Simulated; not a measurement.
A crystal relaxed with r2SCAN has space group Fm-3m (No. 225) and a = 6.004 Å.

```tsv
atom	site	x	y	z
Xx	4a	0.0000	0.0000	0.0000
H	4b	0.5000	0.0000	0.0000
```

The r2SCAN gap is direct at L: 3.32 eV. With HSE06 the gap is 3.91 eV and direct, at L. With PBE the gap is 2.91 eV and direct, at L. Meshes: r2SCAN 8×8×8, HSE06 6×6×6, PBE 8×8×8. r2SCAN's ε∞ is 2.6 in all directions.

**Question.** Which element is Xx?
A. Na
B. Li
C. Rb
D. K

**Answer.** C. Xx is Rb: RbH (started from an entry of an open crystallographic database) with hydrogen sites as listed. Rb has 6 H at 3.00 Å; H has 6 Rb at 3.00 Å.

Calculated for a static, non-magnetic cell.

The meshes of the hybrids are coarse, so their gaps aren't converged to the digits shown.

Run times: 8 timed runs behind this (inputs of 2 atoms) took 0.49 to 19 s of wall time each (median 1.8 s), on 2 threads (processor not recorded). The program was a development build.
